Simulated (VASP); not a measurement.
Crystal: SmAl3Pd2.

```xyz
6
Lattice="5.4131 0.0000 0.0000 -2.7066 4.6879 0.0000 0.0000 0.0000 4.1997" Properties=species:S:1:pos:R:3 pbc="T T T"
Sm    0.0000    0.0000    0.0000
Pd    2.7066    1.5626    0.0000
Pd    0.0000    3.1253    0.0000
Al   -1.3533    2.3439    2.0999
Al    1.3533    2.3439    2.0999
Al    2.7066    0.0000    2.0999
```

Base run:

* Program: VASP 6.6.1
* Functional: r2SCAN
* Potentials or basis: VASP PAW PBE potentials, release 64 (Sm, Pd, Al)
* Cutoff: 520 eV
* k mesh: 5 × 5 × 5
* Occupations: fermi-dirac, width 0.05 eV
* Spin: no spin polarisation

Its results: band gap on the k mesh none (metal or under the smearing width); pressure 0.5 GPa.

**Question.** The run is repeated on the same cell with these changes: spin from no spin polarisation to collinear spin, ferromagnetic start; further incar settings from ALGO = Normal; EDIFF = 1e-06; NBANDS = 32 to ALGO = Normal; EDIFF = 1e-06; NBANDS = 36. What comes out?

**Answer.** Band gap on the k mesh none (metal or under the smearing width); pressure 2.3 GPa; net moment 5.96 μB per cell; site moments Sm +5.27; Pd +0.03; Al -0.00 μB.

Caveats: the PAW data sets were made with another functional, which shifts forces and pressure a little; without U or exact exchange the f levels are misplaced, which can close gaps and shift moments and volumes; the magnetic or orbital state may not be the lowest (some runs); spin-orbit coupling is left out, which moves the levels of the heavy elements (some runs).

Run times: of two timed runs behind this (r2SCAN single point; inputs of 6 atoms), the shorter took 23 min of wall time and the longer 31 min, on one MPI rank of AMD EPYC 7R43 (Zen 3). Launch command: `mpirun -np 1 vasp_std > vasp.out`. The hosts were shared with other jobs, which can slow a run.
